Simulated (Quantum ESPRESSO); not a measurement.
Crystal: SnS.

```
Sn S
1.0
     0.00000    2.90000    2.90000
     2.90000    0.00000    2.90000
     2.90000    2.90000    0.00000
Sn S
1 1
Direct
  0.50000 0.50000 0.50000
  0.00000 0.00000 0.00000
```

Measurements of this composition are mostly on another form, of space group No. 62.

| Quantity | Value |
| --- | --- |
| Program | Quantum ESPRESSO 7.5 |
| Task | single point |
| Functional | PBE |
| Potentials or basis | SSSP 1.3 efficiency PBE |
| Cutoff | 816 eV |
| Density cutoff | 6531 eV |
| k mesh | 8 × 8 × 8 |
| Occupations | fermi-dirac, width 0.05 eV |
| Spin | no spin polarisation |

On this cell: pressure 1.3 GPa; largest force zero by symmetry; band gap on the k mesh 0.63 eV, direct.

The same run follows on a disturbed copy (atoms moved at random, drawn with an rms of 0.05 Å):

```
CELL_PARAMETERS angstrom
0.00000 2.90000 2.90000
2.90000 0.00000 2.90000
2.90000 2.90000 0.00000
ATOMIC_POSITIONS crystal
Sn 0.50717 0.50291 0.49969
S 0.99627 0.01187 0.99932
```

Task: What does the disturbed cell give?

Result: The energy moves by +0.0 meV/atom; pressure 1.3 GPa; largest force 0.005 eV/Å; band gap on the k mesh 0.62 eV, direct.

Forces in eV/Å, atoms in the order of the input:
```
Sn   0.003 -0.004 -0.001
S   -0.003  0.004  0.001
```

Caveats: spin-orbit coupling is left out, which moves the levels of the heavy elements.

A k mesh can miss the band edges.

Of two timed runs behind this (PBE single point; inputs of 2 atoms), the shorter needed 31 s of wall time and the longer 2.8 min, on one thread of Intel Xeon Platinum 8488C (Sapphire Rapids). Launch command of the longer: `OMP_NUM_THREADS=1 pw.x -in pw.in > pw.out`. The hosts were shared with other jobs.
